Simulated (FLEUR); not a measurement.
Here is a FLEUR MaX-R8.1 (later development tree) calculation.

The input inp.xml:

```xml
<?xml version="1.0" encoding="UTF-8" standalone="no"?>
<fleurInput fleurInputVersion="0.39">
   <comment>
      TiS2                                                                                                
   </comment>
   <calculationSetup>
      <cutoffs Kmax="4.0" Gmax="20.0" GmaxXC="20.0" numbands="0"/>
      <scfLoop itmax="100" minDistance="0.0002" maxIterBroyd="50" imix="Anderson" alpha="0.05" precondParam="0.0" spinf="2.0" sdNocoIR="T"/>
      <coreElectrons ctail="T" frcor="F" kcrel="0" coretail_lmax="0"/>
      <xcFunctional name="vwn" relativisticCorrections="F"/>
      <magnetism jspins="1"/>
      <soc l_soc="F" theta="0.0" phi="0.0" spav="F"/>
      <expertModes spex="0" secvar="F"/>
      <geometryOptimization l_f="F" forcealpha="1.0" forcemix="BFGS" epsdisp="0.00001" epsforce="0.00001"/>
      <ldaU l_linMix="F" mixParam="0.05" spinf="1.0"/>
   </calculationSetup>
   <cell>
      <bzIntegration valenceElectrons="24.0" mode="gauss" fermiSmearingEnergy="0.00073499">
         <kPointListSelection listName="default-1"/>
         <!-- k-points included here -->
         <xi:include xmlns:xi="http://www.w3.org/2001/XInclude" href="kpts.xml"> </xi:include>
      </bzIntegration>
      <!-- symmetry operations included here -->
      <xi:include xmlns:xi="http://www.w3.org/2001/XInclude" href="sym.xml"> </xi:include>
      <bulkLattice scale="1.0">
         <bravaisMatrix>
            <row-1>    6.4477455371351997     0.0000000000000000     0.0000000000000000</row-1>
            <row-2>   -3.2238727685675999     5.5839114322731929     0.0000000000000000</row-2>
            <row-3>    0.0000000000000000     0.0000000000000000    10.7619902795970006</row-3>
         </bravaisMatrix>
      </bulkLattice>
   </cell>
   <atomSpecies>
      <species name="Titanium (Ti)" element="Ti" atomicNumber="22">
         <mtSphere radius="2.26" gridPoints="747" logIncrement="0.016"/>
         <atomicCutoffs lmax="6" lnonsphr="4"/>
         <electronConfig flipSpins="F">
            <coreConfig>(1s1/2) (2s1/2) (2p1/2) (2p3/2)</coreConfig>
            <valenceConfig>(3s1/2) (3p1/2) (3p3/2) (4s1/2) (3d3/2) (3d5/2)</valenceConfig>
            <stateOccupation state="(3d3/2)" spinUp="0.400000" spinDown="0.400000"/>
            <stateOccupation state="(3d5/2)" spinUp="0.600000" spinDown="0.600000"/>
         </electronConfig>
         <energyParameters s="4" p="4" d="3" f="4"/>
         <ldaU l="2" U="7" J="0.0" l_amf="F"/>
         <lo type="SCLO" l="0" n="3" eDeriv="0"/>
         <lo type="SCLO" l="1" n="3" eDeriv="0"/>
         <lo type="SCLO" l="1" n="3" eDeriv="1"/>
         <lo type="SCLO" l="3" n="4" eDeriv="2"/>
      </species>
      <species name="Sulfur (S)" element="S" atomicNumber="16">
         <mtSphere radius="1.99" gridPoints="659" logIncrement="0.018"/>
         <atomicCutoffs lmax="6" lnonsphr="4"/>
         <electronConfig flipSpins="F">
            <coreConfig>(1s1/2) (2s1/2) (2p1/2) (2p3/2)</coreConfig>
            <valenceConfig>(3s1/2) (3p1/2) (3p3/2)</valenceConfig>
            <stateOccupation state="(3p1/2)" spinUp="0.666667" spinDown="0.666667"/>
            <stateOccupation state="(3p3/2)" spinUp="1.333333" spinDown="1.333333"/>
         </electronConfig>
         <energyParameters s="3" p="3" d="3" f="4"/>
         <lo type="SCLO" l="0" n="3" eDeriv="2"/>
         <lo type="SCLO" l="1" n="3" eDeriv="2"/>
         <lo type="SCLO" l="2" n="3" eDeriv="2"/>
         <lo type="SCLO" l="3" n="4" eDeriv="2"/>
      </species>
   </atomSpecies>
   <atomGroups>
      <atomGroup species="Titanium (Ti)">
         <relPos label="                   1">.0000000000 .0000000000 .0000000000</relPos>
         <force calculate="T" relaxXYZ="TTT"/>
      </atomGroup>
      <atomGroup species="Sulfur (S)">
         <relPos label="                   2">-1.000/3.000 1.000/3.000 -1.000/4.000</relPos>
         <relPos label="                   3">1.000/3.000 -1.000/3.000 1.000/4.000</relPos>
         <force calculate="T" relaxXYZ="TTT"/>
      </atomGroup>
   </atomGroups>
   <output dos="F" band="F" slice="F">
      <checks vchk="F" cdinf="F"/>
      <bandDOS minEnergy="-.5*Htr" maxEnergy="0.5*Htr" sigma="0.015" storeEVData="T"/>
      <vacuumDOS vacdos="F" integ="F" star="F" nstars="0" locx1="0.0" locy1="0.0" locx2="0.0" locy2="0.0" nstm="0" tworkf="0.0"/>
      <unfoldingBand unfoldBand="F" supercellX="1" supercellY="1" supercellZ="1"/>
      <plotting iplot="0" polar="F">
         <plot TwoD="T" vec1="  1.0  0.0  0.0" vec2="  0.0  1.0  0.0" vec3="  0.0  0.0  1.0" zero="  0.0  0.0  0.0" file="plot"/>
      </plotting>
      <chargeDensitySlicing numkpt="0" minEigenval="0.0" maxEigenval="0.0" nnne="0" pallst="F"/>
      <specialOutput eonly="F"/>
      <moessbauerParams electricFieldGradient="T" isomerShift="T" coreHyperfine="T" valenceHyperfine="T"/>
      <magneticCircularDichroism mcd="F" energyLo="-10.0" energyUp="0.0"/>
   </output>
  <!-- We include the file relax.xml here to enable relaxations (see documentation) -->
  <xi:include xmlns:xi="http://www.w3.org/2001/XInclude" href="relax.xml"> <xi:fallback/> </xi:include>
</fleurInput>
```

crystal.txt

```
TiS2
&input cartesian=F /
3.4120000000  0.0000000000  0.0000000000
-1.7060000000  2.9548786777  0.0000000000
0.0000000000  0.0000000000  5.6950000000
1.8897261246
1.0 1.0 1.0

3
22 0.0000000000  0.0000000000  0.0000000000
16 0.6666666667  0.3333333333  0.7500000000
16 0.3333333333  0.6666666667  0.2500000000

&kpt div1=9 div2=9 div3=5 gamma=T /
```

Potentials or basis: all-electron, FLAPW.

Run with:

```bash
$ inpgen -f crystal.txt -profile fast
$ # inp.xml edited to the form shown
$ fleur_MPI
```

Task: What does it give for the band gap on the k mesh?

Result: 0.52 eV, indirect (least direct gap 1.15 eV).

Core levels (eV from the Fermi level):
| atom | levels |
| --- | --- |
| 1 Ti | 1s1/2 -4852.3, 2s1/2 -532.9, 2p1/2 -445.2, 2p3/2 -439.5 |
| 2 S | 1s1/2 -2390.0, 2s1/2 -204.1, 2p1/2 -150.6, 2p3/2 -149.3 |
| 3 S | 1s1/2 -2390.0, 2s1/2 -204.1, 2p1/2 -150.6, 2p3/2 -149.3 |

Caveat: an odd mesh through Γ misses points on the zone boundary, where band edges often lie.

Time and hardware: the LDA+U single point behind this (3 atoms in its input) took 63 s of wall time on one thread of Arm Neoverse V1. Launch command: `inpgen -f crystal.txt -profile fast; fleur_MPI`. The host was shared with other jobs, which can slow a run.
